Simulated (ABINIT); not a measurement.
A run of ABINIT 10.8.3 (patched build) is set up as follows.

File run.abi:

```
# Pseudopotentials
pp_dirpath "./"
pseudos "Ir.GGA_PBE-JTH.xml, P.GGA_PBE-JTH.xml"

# Structure
acell 3*1.0 Angstrom
rprim
     0.0000000000     2.7675000000     2.7675000000
     2.7675000000     0.0000000000     2.7675000000
     2.7675000000     2.7675000000     0.0000000000
ntypat 2
znucl 77 15
natom 3
typat 1 1 2
xred
     0.7493020000     0.7481760000     0.7597090000
     0.2376690000     0.2520630000     0.2591990000
     0.0071980000    -0.0091000000     0.0126800000
chkprim 0
chksymtnons 0
tolsym 1.0e-6

# Plane-wave basis
ecut 20.0
pawecutdg 40.0

# k points
kptopt 1
ngkpt 8 8 8
nshiftk 1
shiftk 0.0 0.0 0.0

# Exchange and correlation
ixc 11

# Bands and occupations
nband 22
occopt 3
tsmear 0.05 eV

# SCF cycle
nstep 100
tolvrs 1.0e-9

# Output
iomode 3
prtwf 0
prtden 0
prteig 0
prtebands 0
enunit 1
```

Potentials or basis: JTH PAW PBE v2.0.

Command:

```bash
$ abinit run.abi > log 2>&1
```

Task: Predict the largest force.

Result: 0.810 eV/Å.

Task: What does it give for the band gap on the k mesh?

Result: None (metal or under the smearing width).

Stress tensor (GPa, compression positive):
```
8.56 0.10 0.38
0.10 8.73 0.00
0.38 0.00 8.66
```

Spin-orbit coupling is left out, which matters for the levels of Ir.

Timing: the PBE single point behind this (3 atoms in its input) took 5.4 min of wall time on one thread of Arm Neoverse V1. The host was shared with other jobs.
